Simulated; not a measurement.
**SiNi3 under changes of volume**

One of the cells (11.109 Å³/atom); the others are scaled copies at fixed shape and fractional positions:

```
Ni Si
1.0
     3.54200    0.00000    0.00000
     0.00000    3.54200    0.00000
     0.00000    0.00000    3.54200
Ni Si
3 1
Cartesian
  1.7710 1.7710 0.0000
  1.7710 0.0000 1.7710
  0.0000 1.7710 1.7710
  0.0000 0.0000 0.0000
```

| Property | Result |
| --- | --- |
| Program | unnamed code |
| Functional | r2SCAN |
| Potentials or basis | all-electron LAPW, scalar-relativistic |
| Cutoff | 283 eV (chosen from the basis error) |
| Basis error allowed | 0.002 eV/atom |
| k mesh | 8 × 8 × 8 |
| Occupations | fermi-dirac, width 0.05 eV |
| Spin | collinear spin, ferromagnetic start |
| Starting moments | [1.0, 1.0, 1.0, 0.0] μB |

```tsv
volume (Å³/atom)	energy over the lowest point (meV/atom)	pressure (GPa)
10.443	0.00	-1.1
10.665	4.88	-5.8
10.887	15.88	-9.9
11.109	32.27	-13.6
11.331	?	?
11.554	78.83	-19.7
11.776	107.91	-22.2
```

**Question.** What does the run at 11.331 Å³/atom give?

**Answer.** Energy over the lowest point 53.44 meV/atom; pressure -16.8 GPa.

Worked out: A Birch-Murnaghan fit of order 3 (a polynomial in V^(-2/3)) to the other rows has its minimum at 10.39 Å³/atom, just outside them, with B0 = V·E''(V) = 239 GPa and B' = 4.8. It gives 53.39 meV/atom at 11.331 Å³/atom, against the run's 53.44, and -dE/dV = -16.8 GPa, against -16.8.

Energies are extrapolated to zero smearing.

Caveats: the starting moments weren't kept.

Time and hardware: 7 timed runs behind this (r2SCAN single point; inputs of 4 atoms) needed 34 to 50 s of wall time each (median 40 s), on 4 threads of Arm Neoverse V1. Launch command: `dft run input.yaml --threads 4 --pin off --max-ram 12288MiB --backend cpu --events-out ev --progress --plain --runs-dir out`. The hosts were shared with other jobs. The program was a development build.
